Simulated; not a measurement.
**SiNi polymorphs, one row open**

Theory: DFT PBE, scalar-relativistic, plane waves, PAW. All cells share a 420 eV cutoff and Γ-centred k meshes spaced at most about 0.3 Å⁻¹ (about 0.25 or finer for metals, 2π included). No spin polarisation.

Temperature and zero-point effects are left out. Rows are sorted by volume; energies count from the lowest form computed. Coordination counts Si atoms around Ni (those within 1.25 times the shortest such distance or 1.15 times the sum of covalent radii, 1.27 where that leaves under three; a plus sign parts nearer from farther groups). The table shows 7 of 10 forms computed.

```tsv
row	form	source	atoms	coordination	V (Å³/atom)	gap on mesh (eV)	ΔE (meV/atom)
1	caesium chloride type, Pm-3m	invented	2	Ni 8	11.4	0	228
2	FeSi (B20) type, P2_13	COD	8	Ni 7	11.5	0	102
3	CuPt (L1_1) type, R-3m	invented	2	Ni 6	11.6	0	166
4	Pmmn	COD	4	Ni 6	11.7	0	51
5	NaTl (B32) type, Fd-3m	invented	4	Ni 4+6	11.9	0	509
6	MnP type, Pnma	COD	8	Ni 6	12.2	0	0
7	rock salt type, Fm-3m	invented	2	Ni 6	13.3	0	?
```

The cell of row 7:

```cif
data_structure
_symmetry_space_group_name_H-M 'Fm-3m'
_symmetry_Int_Tables_number 225
_cell_length_a 4.7403
_cell_length_b 4.7403
_cell_length_c 4.7403
_cell_angle_alpha 90.000
_cell_angle_beta 90.000
_cell_angle_gamma 90.000
_cell_volume 106.51
loop_
_atom_site_label
_atom_site_type_symbol
_atom_site_symmetry_multiplicity
_atom_site_Wyckoff_symbol
_atom_site_fract_x
_atom_site_fract_y
_atom_site_fract_z
_atom_site_occupancy
Si1 Si 4 a 0.00000 0.00000 0.00000 1
Ni1 Ni 4 b 0.50000 0.00000 0.00000 1
```

Problem. Estimate the missing energy, and say where the row ranks.

Solution. 0.52 eV/atom, which puts it above row 5, the highest in the table. Counting Si atoms around Ni, row 7 and the lowest form (row 6) both have Ni 6.

The lowest form is a structure that the Crystallography Open Database (COD) lists.

The k mesh leaves some 4 meV/atom of noise in the energy of each metallic cell. A magnetic state wasn't ruled out in cells without spin, among them Pnma, Pmmn, P2_13, R-3m, Pm-3m. Cells relaxed within their symmetry can be saddle points. Some types were kept out of the candidates beforehand, so the set may lack a known form.

The MnP-type form is lowest, in line with the known structure of NiSi under ambient conditions. Rock salt gives Ni the same count of Si neighbours yet lies about as high as the NaTl type, so the first Ni–Si shell alone doesn't set the energy. Its octahedra are regular and its lattice is open, which keeps the Ni atoms well apart. With so little charge transfer between Ni and Si, there is no large ionic gain to make up for the lost metal–metal and covalent bonding.

The caesium chloride and NaTl types separate out the role of ordering. Both decorate a body-centred cubic lattice, but the NaTl type replaces half of the nearest Ni–Si contacts with like-atom ones and lies far higher, which suggests that Ni d–Si p bonding is a major part of the cohesion.

Density doesn't order the energies either, since the lowest form is among the more voluminous. Compression should therefore favour the denser Pmmn and FeSi types over it, though the energies alone don't fix a transition pressure or sequence.
